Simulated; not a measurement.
# CeCoGe3 (I4mm): band structure with PBE

Aim: the band structure of CeCoGe3 with PBE.

All numbers are computed with an electronic-structure code; they aren't measurements. Logs are shortened: lines on timing, memory, paths and dates and some standing lists are left out, and cuts for length are marked.

**1. The crystal as given**

Symmetry: I4mm, No. 107, tetragonal system. Conventional cell: a = 4.319 Å, b = 4.319 Å, c = 9.830 Å, α = 90.00°, β = 90.00°, γ = 90.00°. Ce (site symmetry 4mm) is surrounded by 12 Ge at 3.12 to 3.38 Å and 5 Co at 3.29 to 3.46 Å. Around Ge (site symmetry 2mm) lie 2 Co at 2.37 Å. Ge (site symmetry 4mm) has 1 Co at 2.25 Å as nearest neighbours. Co (site symmetry 4mm) is surrounded by 5 Ge at 2.25 to 2.37 Å.

**2. Band structure, PBE, collinear spin, ferromagnetic start**

input.yaml

```yaml
crystal:
  lattice:
    - [-2.1596, 2.1596, 4.9149]
    - [2.1596, -2.1596, 4.9149]
    - [2.1596, 2.1596, -4.9149]
  atoms:
    - { symbol: Ce, position: [0.3344, 0.3344, 0.0], spin: 1.0 }
    - { symbol: Ge, position: [0.0985, 0.5985, 0.5] }
    - { symbol: Ge, position: [0.5985, 0.0985, 0.5] }
    - { symbol: Ge, position: [0.7707, 0.7707, 0.0] }
    - { symbol: Co, position: [0.0, 0.0, 0.0], spin: 2.0 }
hamiltonian:
  xc: pbe
  pseudopotentials: { kind: paw }
magnetization:
  spin_polarized: true
kpoints:
  mp_grid: { grid: [9, 9, 9] }
  band_path:
    path:
      - [[0.0, 0.0, 0.0], [0.0, 0.0, 0.5], [-0.0965355488, 0.0965355488, 0.5], [-0.2982677744, 0.2982677744, 0.2982677744], [0.0, 0.0, 0.0], [0.5, 0.5, -0.5], [0.2982677744, 0.7017322256, -0.2982677744], [0.0, 0.5, 0.0], [0.25, 0.25, 0.25], [0.5, 0.5, -0.0965355488], [0.5, 0.5, -0.5]]
      - [[0.0, 0.0, 0.5], [0.25, 0.25, 0.25]]
    npoints: 14
scf:
  occupations: { method: fermi_dirac, width: 0.05 }
  n_extra_bands: 12
output:
  forces: true
  stress: true
  eigenvalues: true
  fatbands: false
```

Potentials or basis: built-in PAW.

Launch:

```sh
$ dft run input.yaml --threads 2 --pin off --max-ram 5632MiB --backend cpu --events-out ev --progress --plain --runs-dir out
```

What it wrote:

```text
Warning: RAYON_NUM_THREADS=2 ignored (pool sized by the plan → 2); use --threads N
scf.n_extra_bands = 12 over 36 filled bands (N_el = 71.0): the run solves 48 bands
Engine: dft, x86_64-unknown-linux-gnu
Pseudopotentials: kind: paw
Pseudopotential: Ce, paw, valence charge 12, recommended cutoff 420 eV (normal), Ce.paw
Pseudopotential: Ge, paw, valence charge 14, recommended cutoff 420 eV (normal), Ge.paw
Pseudopotential: Co, paw, valence charge 17, recommended cutoff 420 eV (normal), Co.paw
Functional definition: PBE
  parameter kappa = 0.804
  parameter beta = 0.06672455060314922
  exchange = pbe_x(kappa = kappa, mu = beta*pi^2/3)
  correlation = pbe_c(beta = beta)
Crystal: 5 atoms, lattice volume = 91.690 Å³
Basis set: ecut = 420 eV, 1761 PW (Γ), exchange–correlation on 80×80×80 points (8 copies of the dense FFT grid, shifted against one another)
Bands: 48, of which v1, the nominal top of the filled ones, is band 36 counted from 1 (35 counted from 0)
Symmetry: 8 space group operations
Space group: I4mm (ITA 107), of the structure as read, at distance tolerance 4.5e-5 Å
Magnetic group: BNS 107.227 (UNI 887), of the structure as read, at distance tolerance 4.5e-5 Å
k-points: 75 of 729 (time reversal used)
Non-local potential: Ce, projectors of the file, l = 0: 3, l = 1: 2, l = 2: 2, l = 3: 3
Non-local potential: Ge, projectors of the file, l = 0: 2, l = 1: 2, l = 2: 3, l = 3: 1
Non-local potential: Co, projectors of the file, l = 0: 3, l = 1: 2, l = 2: 3, l = 3: 1
PAW form: soft (Blöchl's): semilocal exchange-correlation on the pseudo side does not see the compensation charge
PAW one-centre angular grid: Ce, 590 points (default); XC on 64 Gauss nodes
PAW one-centre angular grid: Ge, 590 points (default); XC on 64 Gauss nodes
PAW one-centre angular grid: Co, 590 points (default); XC on 64 Gauss nodes
Initial density: superposition of atomic densities (chi_scale 0.1, normalization cell, long waves kept (reshape's long-wave potential 0.00 eV rms))
Starting moments: Σ|m| = 3 μB on 2 of 5 sites
Initial wavefunctions: pseudopotential atomic-orbital guess
Functional: x = pbe(κ = 0.804, μ = 0.2195149727645171), c = pbe(β = 0.06672455060314922)
SCF iter   1: F=—  HF=-24590.506338 eV  |F-HF|=—  |Δ(HF+E_count)|=         —  Δρ=1.15e-1 (↑1.15e-1 ↓7.55e-2)  dr2=6.65e0  dr2_m=5.17e0  M=0.307 μB ∫|m|=0.651 μB  β_m=0.30  ethr=3.10e-3  ⟨swp⟩=5.4  Hψ=26319  notcnv=0  defer=4
Mixer restart at iter 1: flushing history
preconditioner: auto → Kerker (q_TF=auto, 2.614 Å⁻¹)  [metal: Δε(μ)=0.011 eV  Ē_g=16.474 eV  σ=0.050 eV  W_gap=0.05  n_scr=32 (ndim 8)  ℏωp=30.3 eV  f_vac=0.001  D(μ)=2.77/eV (n_scr^D=14)]
spin=Collinear: Kerker preconditioning applied to the charge; magnetization (m = ρ↑ − ρ↓) channel mixes plain (no charge-response kernel on spin).
SCF iter   2: F=—  HF=-24588.922348 eV  |F-HF|=—  |Δ(HF+E_count)|=    1.58e0  Δρ=7.43e-2 (↑6.59e-2 ↓7.43e-2)  dr2=3.56e0  dr2_m=2.93e0  M=0.205 μB ∫|m|=0.494 μB  β_m=0.60  ethr=3.10e-3  ⟨swp⟩=3.5  Hψ=13645  notcnv=0  defer=114
SCF iter   3: F=—  HF=-24589.979150 eV  |F-HF|=—  |Δ(HF+E_count)|=    1.06e0  Δρ=4.55e-2 (↑4.55e-2 ↓1.58e-2)  dr2=1.06e0  dr2_m=4.33e-1  M=0.120 μB ∫|m|=0.299 μB  β_m=0.62  ethr=3.10e-3  ⟨swp⟩=4.1  Hψ=17159  notcnv=1  defer=110
SCF iter   4: F=—  HF=-24589.487602 eV  |F-HF|=—  |Δ(HF+E_count)|=   4.92e-1  Δρ=1.76e-2 (↑7.28e-3 ↓1.76e-2)  dr2=7.18e-1  dr2_m=2.87e-2  M=0.012 μB ∫|m|=0.119 μB  β_m=0.75  ethr=1.50e-3  ⟨swp⟩=2.7  Hψ=15807  notcnv=0  defer=94
SCF iter   5: F=—  HF=-24589.530744 eV  |F-HF|=—  |Δ(HF+E_count)|=   4.31e-2  Δρ=9.99e-3 (↑9.99e-3 ↓6.96e-3)  dr2=1.58e-1  dr2_m=2.70e-3  M=-0.000 μB ∫|m|=0.050 μB  β_m=0.76  ethr=1.01e-3  ⟨swp⟩=4.0  Hψ=14611  notcnv=0  defer=93
[... 11 lines left out ...]
SCF iter  15: F=—  HF=-24589.562412 eV  |F-HF|=—  |Δ(HF+E_count)|=   4.99e-4  Δρ=7.30e-4 (↑6.85e-4 ↓7.30e-4)  dr2=3.52e-6  dr2_m=4.20e-4  M=-0.284 μB ∫|m|=0.393 μB  β_m=0.81  ethr=6.61e-8  ⟨swp⟩=3.0  Hψ=15215  notcnv=0  defer=115
SCF iter  16: F=—  HF=-24589.562533 eV  |F-HF|=—  |Δ(HF+E_count)|=   1.21e-4  Δρ=1.08e-3 (↑1.08e-3 ↓1.08e-3)  dr2=4.25e-6  dr2_m=9.86e-4  M=-0.343 μB ∫|m|=0.486 μB  β_m=0.81  ethr=4.96e-9  ⟨swp⟩=3.0  Hψ=18659  notcnv=0  defer=115
SCF iter  17: F=—  HF=-24589.562485 eV  |F-HF|=—  |Δ(HF+E_count)|=   4.75e-5  Δρ=2.30e-4 (↑2.30e-4 ↓2.30e-4)  dr2=3.24e-6  dr2_m=4.32e-5  M=-0.319 μB ∫|m|=0.449 μB  β_m=0.90  ethr=4.96e-9  ⟨swp⟩=3.0  Hψ=16984  notcnv=0  defer=115
SCF iter  18: F=—  HF=-24589.562782 eV  |F-HF|=—  |Δ(HF+E_count)|=   2.97e-4  Δρ=1.38e-4 (↑1.30e-4 ↓1.38e-4)  dr2=2.09e-6  dr2_m=1.45e-5  M=-0.326 μB ∫|m|=0.461 μB  β_m=0.95  ethr=4.56e-9  ⟨swp⟩=3.0  Hψ=12820  notcnv=0  defer=115
SCF iter  19: F=—  HF=-24589.562782 eV  |F-HF|=—  |Δ(HF+E_count)|=   4.31e-7  Δρ=4.44e-5 (↑3.96e-5 ↓4.44e-5)  dr2=1.16e-7  dr2_m=1.45e-6  M=-0.325 μB ∫|m|=0.459 μB  β_m=0.98  ethr=2.95e-9  ⟨swp⟩=2.0  Hψ=12235  notcnv=0  defer=115
SCF iter  20: F=—  HF=-24589.562782 eV  |F-HF|=—  |Δ(HF+E_count)|=   1.46e-9  Δρ=1.97e-5 (↑1.48e-5 ↓1.97e-5)  dr2=1.17e-7  dr2_m=2.26e-7  M=-0.324 μB ∫|m|=0.458 μB  β_m=0.96  ethr=1.63e-10  ⟨swp⟩=2.0  Hψ=12852  notcnv=0  defer=115
SCF iter  21: F=—  HF=-24589.562782 eV  |F-HF|=—  |Δ(HF+E_count)|=   2.31e-8  Δρ=4.62e-6 (↑3.96e-6 ↓4.62e-6)  dr2=1.02e-8  dr2_m=1.25e-8  M=-0.324 μB ∫|m|=0.458 μB  β_m=0.97  ethr=1.63e-10  ⟨swp⟩=2.3  Hψ=12508  notcnv=0  defer=115
SCF iter  22: F=—  HF=-24589.562782 eV  |F-HF|=—  |Δ(HF+E_count)|=  2.98e-10  Δρ=3.22e-6 (↑2.70e-6 ↓3.22e-6)  dr2=1.64e-8  dr2_m=1.90e-9  M=-0.324 μB ∫|m|=0.458 μB  β_m=0.98  ethr=1.44e-11  ⟨swp⟩=2.0  Hψ=12472  notcnv=0  defer=115
SCF iter  23: F=—  HF=-24589.562782 eV  |F-HF|=—  |Δ(HF+E_count)|=   5.42e-9  Δρ=7.85e-6 (↑4.19e-6 ↓7.85e-6)  dr2=1.42e-7  dr2_m=5.46e-9  M=-0.324 μB ∫|m|=0.458 μB  β_m=0.99  ethr=1.44e-11  ⟨swp⟩=2.0  Hψ=11799  notcnv=0  defer=115
iter 24 did not close the SCF: its close was put off for a magnetic moment that had not settled (scf_convergence_deferred on its scf_iter line)
SCF iter  24: F=-24589.562782 eV  HF=-24589.562782 eV  |F-HF|=3.62e-8  |Δ(HF+E_count)|=   3.48e-9  Δρ=4.09e-6 (↑1.94e-6 ↓4.09e-6)  dr2=3.71e-8  dr2_m=1.67e-9  M=-0.324 μB ∫|m|=0.458 μB  β_m=0.85  ethr=1.44e-11  ⟨swp⟩=6.8  Hψ=21876  notcnv=0
SCF iter  25: F=-24589.562782 eV  HF=-24589.562782 eV  |F-HF|=3.68e-9  |Δ(HF+E_count)|=   1.20e-9  Δρ=1.30e-6 (↑6.51e-7 ↓1.30e-6)  dr2=3.83e-9  dr2_m=1.55e-10  M=-0.324 μB ∫|m|=0.458 μB  ethr=1.44e-11  ⟨swp⟩=1.8  Hψ=18586  notcnv=0
SCF 1 converged in 25 iterations: F = -24589.562782 eV  dr2 = 3.83e-9
NSCF: frozen V_eff on 156 k-points
SCF converged after 25 iterations
Magnetization: -0.3239 μB (35.3380 up, 35.6620 down)
Absolute magnetization: 0.4576 μB (∫|ρ↑−ρ↓|, with the PAW one-centre terms)
Spin contamination: 0.0211 ħ² per cell (⟨S²⟩ above its minimum at these occupations)
Per-site moments (μB) at R_I (Å): [(-0.3598789372549056, 1.286035716593744), (0.0023157619061783116, 0.9762709714828851), (0.0023157619061781676, 0.9762709714828851), (0.0018144759645176071, 0.9297639202499997), (0.05098659569021738, 0.9297639202499997)]
Free energy (F): -24589.562782 eV
Harris-Foulkes:  -24589.562782 eV  (|F-HF|=3.68e-9)
Internal energy: -24589.515017 eV  (E = F + TS)
E sigma→0 (E₀):  -24589.538899 eV
Entropy (-TS):   -0.047765 eV (-9.553 meV/atom)
Fermi energy:    13.865551 eV
--- Per-component energies (eV) ---
  E_band       = -557.088600
  E_kinetic    = 1162.591621
  E_local      = -10895.954570  (includes V_loc(G=0)·N_el)
  E_nonlocal   = 1668.352255
  E_hartree    = 4774.777115
  E_xc         = -611.451435
  E_vxc        = -650.237243  (∫ρ·V_xc dr)
  E_paw        = -13053.250514  (= ΣΔE_a)
  E_vpaw       = -1391.398803  (= ΣTr[D̂ρ^β])
  E_aug_tail   = 0.000970  (compensation charges beyond the density's cutoff)
  E_ewald      = -7634.580458
  E_smearing   = -0.047765  (= −TS)
  E_closure    = 0.000000  (closes the sum)
  Σ components = -24589.562782   (vs F -24589.562782, Δ=0.00e0)
--- Forces (eV/Å), atoms counted from 1 ---
  atom   1  Ce     0.00000000     0.00000000     0.03678967
  atom   2  Ge     0.00000000     0.00000000    -0.29327301
  atom   3  Ge    -0.00000000     0.00000000    -0.29327301
  atom   4  Ge    -0.00000000     0.00000000    -0.12472517
  atom   5  Co    -0.00000000    -0.00000000     0.67449110
  max |Σ_I F_I| component: 9.58e-6 eV/Å
--- Stress (GPa, compression-positive) ---
       -1.027221       0.000000      -0.000000
        0.000000      -1.027221      -0.000000
       -0.000000      -0.000000      -0.163990
  P = ⅓ Tr σ = -0.7395 GPa (-7.395 kbar)
--- Band table (eV; the first three rows and the last of 150) ---
  k-point 0 ↑: bands = ["-80.8771", "-44.1978", "-44.1978", "-44.1704", "-20.7704", "-10.7271", "-10.7102", "-10.6929", "-10.6929", "-10.6676", "-10.6041", "-10.5824", "-10.5805", "-10.5798", "-10.5798", "-10.5353", "-10.5077", "-10.4998", "-10.4832", "-10.4832", "-3.7239", "-3.5675", "-3.5675", "1.7796", "6.6487", "7.5248", "9.7417", "9.7417", "10.0890", "11.1410", "12.1468", "12.2562", "12.7568", "12.7568", "13.4359", "13.4359", "14.2045", "14.3160", "14.3160", "14.4221", "14.4437", "14.5734", "15.2086", "15.2086", "15.4623", "16.2824", "17.8411", "18.2340"]
  k-point 1 ↑: bands = ["-80.8772", "-44.1978", "-44.1978", "-44.1704", "-20.7678", "-10.7243", "-10.7032", "-10.6914", "-10.6913", "-10.6706", "-10.6010", "-10.5906", "-10.5848", "-10.5806", "-10.5777", "-10.5343", "-10.5089", "-10.5008", "-10.4844", "-10.4832", "-3.7184", "-3.6054", "-3.5924", "2.0069", "6.6753", "6.9308", "9.2734", "10.2437", "10.5656", "11.4500", "12.0787", "12.1219", "12.6159", "12.7299", "12.9209", "13.3794", "14.2436", "14.3029", "14.3072", "14.4276", "14.4331", "14.5897", "14.6444", "15.6100", "15.7231", "17.0016", "17.4354", "18.1439"]
  k-point 2 ↑: bands = ["-80.8772", "-44.1979", "-44.1979", "-44.1703", "-20.7615", "-10.7181", "-10.6893", "-10.6881", "-10.6847", "-10.6776", "-10.6115", "-10.5963", "-10.5920", "-10.5782", "-10.5747", "-10.5321", "-10.5116", "-10.5020", "-10.4875", "-10.4838", "-3.7190", "-3.6713", "-3.6551", "2.6264", "6.0556", "6.5497", "8.9864", "10.5401", "10.6292", "11.5703", "11.8629", "12.1324", "12.2541", "12.5978", "12.9424", "13.8042", "14.2645", "14.2708", "14.2831", "14.3818", "14.4183", "14.5046", "14.8927", "15.5197", "16.3234", "16.8344", "17.3977", "17.9677"]
  k-point 74 ↓: bands = ["-80.8175", "-44.1411", "-44.1411", "-44.1089", "-20.9428", "-10.7250", "-10.7058", "-10.6925", "-10.6919", "-10.6681", "-10.6000", "-10.5859", "-10.5830", "-10.5805", "-10.5788", "-10.5351", "-10.5068", "-10.4982", "-10.4815", "-10.4802", "-3.9739", "-3.7457", "-3.7060", "2.6904", "5.2293", "6.9999", "10.1130", "10.2293", "10.8379", "11.8884", "11.9288", "12.2936", "12.2956", "13.7121", "13.9134", "13.9725", "14.0112", "14.0923", "14.0977", "14.3108", "14.4845", "14.5697", "15.0843", "15.1534", "15.5178", "15.9748", "16.1627", "16.9015"]
```

Wall time 96 s (2 threads of Intel Xeon Platinum 8488C (Sapphire Rapids), shared host); peak memory 0.91 GiB.

Results:

```
Free energy            : -24589.5628 eV
Pressure               : -0.7 GPa
Band gap on the k mesh : none (metal or under the smearing width)
Net moment             : -0.32 μB per cell
Absolute moment        : 0.46 μB per cell
Site moments           : Ce -0.36; Ge +0.00; Co +0.05 μB
```

Levels at the corners of the path, in eV from the Fermi level:
Spin up:
| point | band 31 | band 32 | band 33 | band 34 | band 35 | band 36 | band 37 | band 38 | band 39 | band 40 |
| --- | --- | --- | --- | --- | --- | --- | --- | --- | --- | --- |
| Γ | -1.72 | -1.61 | -1.11 | -1.11 | -0.43 | -0.43 | 0.34 | 0.45 | 0.45 | 0.56 |
| X | -1.93 | -1.92 | -1.75 | -1.19 | -1.18 | 0.31 | 0.38 | 0.43 | 0.44 | 0.47 |
| Y | -2.05 | -1.74 | -1.70 | -1.19 | -1.04 | 0.32 | 0.38 | 0.42 | 0.44 | 0.49 |
| S | -2.34 | -1.83 | -1.83 | -1.11 | -0.48 | 0.12 | 0.37 | 0.41 | 0.47 | 0.48 |
| Γ | -1.72 | -1.61 | -1.11 | -1.11 | -0.43 | -0.43 | 0.34 | 0.45 | 0.45 | 0.56 |
| Z | -1.83 | -1.63 | -1.58 | -0.19 | 0.28 | 0.28 | 0.32 | 0.37 | 0.57 | 0.67 |
| S1 | -2.34 | -1.83 | -1.83 | -1.11 | -0.48 | 0.12 | 0.37 | 0.41 | 0.47 | 0.48 |
| N | -2.05 | -1.75 | -1.65 | -1.24 | -0.53 | -0.16 | 0.35 | 0.43 | 0.48 | 0.49 |
| P | -1.92 | -1.64 | -1.52 | -1.52 | -1.28 | 0.34 | 0.35 | 0.35 | 0.44 | 0.48 |
| Y1 | -2.05 | -1.74 | -1.70 | -1.19 | -1.04 | 0.32 | 0.38 | 0.42 | 0.44 | 0.49 |
| Z | -1.83 | -1.63 | -1.58 | -0.19 | 0.28 | 0.28 | 0.32 | 0.37 | 0.57 | 0.67 |
| X | -1.93 | -1.92 | -1.75 | -1.19 | -1.18 | 0.31 | 0.38 | 0.43 | 0.44 | 0.47 |
| P | -1.92 | -1.64 | -1.52 | -1.52 | -1.28 | 0.34 | 0.35 | 0.35 | 0.44 | 0.48 |
Spin down:
| point | band 32 | band 33 | band 34 | band 35 | band 36 | band 37 | band 38 | band 39 |
| --- | --- | --- | --- | --- | --- | --- | --- | --- |
| Γ | -1.56 | -1.09 | -1.09 | -0.51 | -0.51 | 0.20 | 0.24 | 0.26 |
| X | -1.89 | -1.71 | -1.15 | -1.15 | 0.13 | 0.14 | 0.19 | 0.26 |
| Y | -1.70 | -1.67 | -1.16 | -1.02 | 0.11 | 0.16 | 0.19 | 0.25 |
| S | -1.82 | -1.80 | -1.11 | -0.51 | -0.08 | 0.15 | 0.22 | 0.27 |
| Γ | -1.56 | -1.09 | -1.09 | -0.51 | -0.51 | 0.20 | 0.24 | 0.26 |
| Z | -1.63 | -1.53 | -0.25 | 0.12 | 0.13 | 0.13 | 0.22 | 0.22 |
| S1 | -1.82 | -1.80 | -1.11 | -0.51 | -0.08 | 0.15 | 0.22 | 0.27 |
| N | -1.73 | -1.64 | -1.27 | -0.57 | -0.28 | 0.16 | 0.23 | 0.27 |
| P | -1.59 | -1.49 | -1.49 | -1.27 | 0.08 | 0.17 | 0.17 | 0.26 |
| Y1 | -1.70 | -1.67 | -1.16 | -1.02 | 0.11 | 0.16 | 0.19 | 0.25 |
| Z | -1.63 | -1.53 | -0.25 | 0.12 | 0.13 | 0.13 | 0.22 | 0.22 |
| X | -1.89 | -1.71 | -1.15 | -1.15 | 0.13 | 0.14 | 0.19 | 0.26 |
| P | -1.59 | -1.49 | -1.49 | -1.27 | 0.08 | 0.17 | 0.17 | 0.26 |

Caveat: the magnetic or orbital state may not be the lowest; spin-orbit coupling is left out, which moves the levels of the heavy elements; without U or exact exchange the f levels are misplaced, which can close gaps and shift moments and volumes; the starting moments weren't kept. The state reached can hang on the start; a lower one may exist.
